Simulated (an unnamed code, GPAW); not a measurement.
Cd$_{2}$TeSe: GLLB-SC, run from Python

These are simulated results from GPAW 26.7.0, not measurements. The cell began as a database structure and was relaxed with r2SCAN in plane waves (unnamed code). It may be hypothetical. All runs are without spin polarisation.

The symmetry is P3m1 (No. 156, trigonal); a = 4.487 Å, c = 7.339 Å in the conventional setting, 32.00 Å³ an atom. Cd is surrounded by 1 Se at 2.66 Å and 3 Te at 2.80 Å; Cd is surrounded by 3 Se at 2.71 Å and 1 Te at 2.84 Å; Te is surrounded by 4 Cd at 2.80–2.84 Å; Se is surrounded by 4 Cd at 2.66–2.71 Å.

GLLB-SC is a model potential. Its fundamental gap is the Kohn-Sham gap plus a derivative discontinuity, which the script evaluates at the band edges among the listed k points. Its total energy isn't variational and serves nothing here.

run.py reads:

```python
import json
from ase import Atoms
from gpaw import GPAW, PW, FermiDirac

atoms = Atoms(['Cd', 'Cd', 'Te', 'Se'],
              cell=[[4.48741375, 0.0, 0.0], [-2.24370688, 3.88621431, 0.0], [0.0, 0.0, 7.3391999]],
              scaled_positions=[[0.666666667, 0.333333333, 0.483551793], [0.0, 0.0, 0.015103746], [0.0, 0.0, 0.627796296], [0.666666667, 0.333333333, 0.121549165]],
              pbc=True)
calc = GPAW(mode=PW(400), xc='GLLBSC', kpts={'size': (6, 6, 2), 'gamma': True},
            occupations=FermiDirac(0.02), maxiter=100, legacy_gpaw=True, txt='gpaw.txt')
atoms.calc = calc
res = {'energy': atoms.get_potential_energy(force_consistent=True)}
res['electrons'] = calc.get_number_of_electrons()
res['k'] = calc.get_ibz_k_points().tolist()
res['levels'] = [calc.get_eigenvalues(kpt=i).tolist() for i in range(len(res['k']))]
points = [[0.0, 0.0, 0.0], [0.5, 0.0, 0.0], [0.333333, 0.333333, 0.0], [0.0, 0.0, 0.5], [0.5, 0.0, 0.5], [0.333333, 0.333333, 0.5]]
bands = calc.fixed_density(kpts=points, symmetry='off', nbands=round(res['electrons']) // 2 + 6, convergence={'bands': -2}, txt='bands.txt')
res['points'] = [bands.get_eigenvalues(kpt=i).tolist() for i in range(len(points))]
homo, lumo = bands.get_homo_lumo()
potential = calc.hamiltonian.xc.response.calculate_discontinuity_potential(homo, lumo)
res['discontinuity'] = bands.hamiltonian.xc.response.calculate_discontinuity(potential)
json.dump(res, open('results.json', 'w'))
print('free energy (eV):', round(res['energy'], 5))
```

Command: `python run.py`.

The log gpaw.txt, trimmed of paths, versions and times, then the last line on the terminal. An iter line gives the energy in eV and the logarithms of the changes of orbitals (plane waves alone) and density (c: converged):

```
___ ___ ___ _ _ _
 |   |   |_  | | | |

 | | | | | . | | | |

 |__ |  _|___|_____|  26.7.0
 |___|_|

Input parameters:
  kpts: {gamma: True,
         size: (6, 6, 2)}
  maxiter: 100
  mode: {ecut: 400.0,
         name: pw}
  occupations: {fixmagmom: False,
                name: fermi-dirac,
                width: 0.02}
  xc: GLLBSC

System changes: positions, numbers, cell, pbc, initial_charges, initial_magmoms

Initialize ...

species:
  Cd:
    name:    Cadmium
    Z:       48.0
    valence: 12
    core:    36
    charge:  0.0  # [|e|]
    compensation charges:
      type: gauss
      rc: 0.38  # [Å]
      lmax: 2
    cutoffs:
      filter: 2.12  # [Å]
      core: 2.62  # [Å]
    projectors
    | kind |    occ | energy [eV] | rcut [Å] |

    |------|--------|-------------|----------|

    |   5s |  2.000 |      -8.047 |    1.191 |

    |   5p |  0.000 |      -3.235 |    1.228 |

    |   4d | 10.000 |     -14.478 |    1.164 |

    |    s |        |      19.165 |    1.191 |

    |    p |        |      23.976 |    1.228 |

    |    d |        |      12.733 |    1.164 |

    Using partial waves for Cd as LCAO basis

  Te:
    name:    Tellurium
    Z:       52.0
    valence: 6
    core:    46
    charge:  0.0  # [|e|]
    compensation charges:
      type: gauss
      rc: 0.36  # [Å]
      lmax: 2
    cutoffs:
      filter: 2.09  # [Å]
      core: 3.17  # [Å]
    projectors
    | kind |    occ | energy [eV] | rcut [Å] |

    |------|--------|-------------|----------|

    |   5s |  2.000 |     -17.259 |    1.180 |

    |   5p |  4.000 |      -8.515 |    1.196 |

    |    s |        |       9.952 |    1.180 |

    |    p |        |      18.697 |    1.196 |

    |    d |        |       0.000 |    1.238 |

    Using partial waves for Te as LCAO basis

  Se:
    name:    Selenium
    Z:       34.0
    valence: 6
    core:    28
    charge:  0.0  # [|e|]
    compensation charges:
      type: gauss
      rc: 0.27  # [Å]
      lmax: 2
    cutoffs:
      filter: 1.77  # [Å]
      core: 2.61  # [Å]
    projectors
    | kind |    occ | energy [eV] | rcut [Å] |

    |------|--------|-------------|----------|

    |   4s |  2.000 |     -19.929 |    0.847 |

    |   4p |  4.000 |      -9.440 |    1.005 |

    |    s |        |       7.282 |    0.847 |

    |    p |        |      17.771 |    1.005 |

    |    d |        |       0.000 |    0.847 |

    Using partial waves for Se as LCAO basis

Reference energy: -554973.523099  # eV

Spin-paired calculation

Convergence criteria:
 Maximum [total energy] change in last 3 cyles: 0.0005 eV / valence electron
 Maximum integral of absolute [dens]ity change: 0.0001 electrons / valence electron
 Maximum integral of absolute [eigenst]ate change: 4e-08 eV^2 / valence electron
 Maximum number of scf [iter]ations: 100
 (Square brackets indicate name in SCF output, whereas a 'c' in
 the SCF output indicates the quantity has converged.)

Symmetries present (total): 1

  ( 1  0  0)
  ( 0  1  0)
  ( 0  0  1)

72 k-points: 6 x 6 x 2 Monkhorst-Pack grid + [1/12,1/12,1/4]
40 k-points in the irreducible part of the Brillouin zone
       k-points in crystal coordinates                weights
   0:     0.00000000    0.00000000    0.00000000          1/72
   1:     0.00000000    0.00000000    0.50000000          1/72
   2:     0.00000000    0.16666667    0.00000000          2/72
   3:     0.00000000    0.16666667    0.50000000          2/72
   4:     0.00000000    0.33333333    0.00000000          2/72
   5:     0.00000000    0.33333333    0.50000000          2/72
   6:     0.00000000    0.50000000    0.00000000          1/72
   7:     0.00000000    0.50000000    0.50000000          1/72
   8:     0.16666667   -0.33333333    0.00000000          2/72
   9:     0.16666667   -0.33333333    0.50000000          2/72
          ...
  39:     0.50000000    0.50000000    0.50000000          1/72

Wave functions: Plane wave expansion
  Cutoff energy: 400.000 eV
  Number of coefficients (min, max): 2296, 2364
  Pulay-stress correction: 0.000000 eV/Ang^3 (de/decut=0.000000)
  Using FFTW library
  ScaLapack parameters: grid=1x1, blocksize=None
  Wavefunction extrapolation:
    Improved wavefunction reuse through dual PAW basis

Occupation numbers: Fermi-Dirac:
  width: 0.0200  # eV

Eigensolver
   Davidson(niter=2)

Densities:
  Coarse grid: 21*21*35 grid
  Fine grid: 42*42*70 grid
  Total Charge: 0.000000

Density mixing:
  Method: separate
  Backend: msr1
  Linear mixing parameter: 0.05
  old densities: 10
  Width of damping distribution: 1.1
  Damping of long wavelength oscillations: 20

Hamiltonian:
  XC and Coulomb potentials evaluated on a 42*42*70 grid
  Using the GLLBSC Exchange-Correlation functional
  External potential:
    NoExternalPotential

XC parameters: GLLBSC functional being used consists of
  -----------------------------------------------------------------------
  | Weight | Module     | Description                                   |

  -----------------------------------------------------------------------
  |  1.000 | SCREENING  | GGA_X_PBE_SOL with 2 nearest neighbor stencil |

  |  1.000 | RESPONSE   | eps=0.0500 eV                                 |

  |  1.000 | XC         | GGA_C_PBE_SOL with 2 nearest neighbor stencil |

  -----------------------------------------------------------------------

Total number of cores used: 1

Number of atoms: 4
Number of atomic orbitals: 26
Number of bands in calculation: 26
Number of valence electrons: 36
Bands to converge: occupied

... initialized

Initializing position-dependent things.

Density initialized from atomic densities
Creating initial wave functions:
  26 bands from LCAO basis set
Positions:
   0 Cd     2.243707    1.295405    3.548883    ( 0.0000,  0.0000,  0.0000)
   1 Cd     0.000000    0.000000    0.110849    ( 0.0000,  0.0000,  0.0000)
   2 Te     0.000000    0.000000    4.607523    ( 0.0000,  0.0000,  0.0000)
   3 Se     2.243707    1.295405    0.892074    ( 0.0000,  0.0000,  0.0000)

Unit cell:
           periodic     x           y           z      points  spacing
  1. axis:    yes    4.487414    0.000000    0.000000    21     0.1851
  2. axis:    yes   -2.243707    3.886214    0.000000    21     0.1851
  3. axis:    yes    0.000000    0.000000    7.339200    35     0.2097

  Lengths:   4.487414   4.487414   7.339200
  Angles:   90.000000  90.000000 120.000000

Effective grid spacing dv^(1/3) = 0.2024

iter:   1   -12.208743
iter:   2   -12.307447   -0.79  -1.22
iter:   3   -11.510577   -1.74  -1.12
iter:   4   -11.450318   -1.81  -1.49
iter:   5   -11.454205   -2.43  -1.37
iter:   6   -11.484305   -3.09  -1.75
iter:   7   -11.507220   -3.38  -1.80
iter:   8   -11.592295   -2.97  -1.83
iter:   9   -11.585988   -4.24  -2.33
iter:  10   -11.593825c  -3.87  -2.43
iter:  11   -11.597319c  -5.16  -2.66
iter:  12   -11.607497c  -4.39  -2.83
iter:  13   -11.607338c  -5.61  -3.70
iter:  14   -11.605983c  -6.07  -3.85
iter:  15   -11.605354c  -6.78  -4.47c
iter:  16   -11.605137c  -7.47c -4.62c

Converged after 16 iterations.

Energy contributions relative to reference atoms: (reference = -554973.523099)

Kinetic:       +113.811181
Potential:     -104.140368
External:        +0.000000
XC:             -21.159813
Entropy (-ST):   -0.000000
Local:           -0.116136
SIC:             +0.000000
--------------------------
Free energy:    -11.605137
Extrapolated:   -11.605137

GLLBSC response reference energy: 2.55429 eV (from HOMO)

Showing only first 2 kpts
 Kpt  Band  Eigenvalues  Occupancy
  0    16      2.55397    2.00000
  0    17      2.55398    2.00000
  0    18      3.09363    0.00000
  0    19      4.73180    0.00000

  1    16      2.41368    2.00000
  1    17      2.41368    2.00000
  1    18      4.30815    0.00000
  1    19      5.22912    0.00000

Fermi level: 2.83074

Gap: 0.540 eV
Transition (v -> c):
  (s=0, k=0, n=17, [0.00, 0.00, 0.00]) -> (s=0, k=0, n=18, [0.00, 0.00, 0.00])
No difference between direct/indirect transitions

free energy (eV): -11.60514
```

The gap in the log is over the mesh alone; results.json adds the listed points. GLLB-SC gives a gap of 0.77 eV (0.540 eV Kohn-Sham over the listed points plus 0.233 eV discontinuity). On the same cell, plane-wave PBE (unnamed code, 6×6×4 k points and the special points) gives a gap of 0.21 eV and r2SCAN a gap of 0.67 eV; on shared hosts these took about 13 and 25 core-seconds on the 4-atom cell. Spin-orbit coupling, left out in all these runs, can cut or reorder the gap by tenths of an eV, up to about 1 eV with Pb or Bi.

No spin-orbit coupling is included; it can move band edges with weight on the heavy atoms by tenths of an eV.
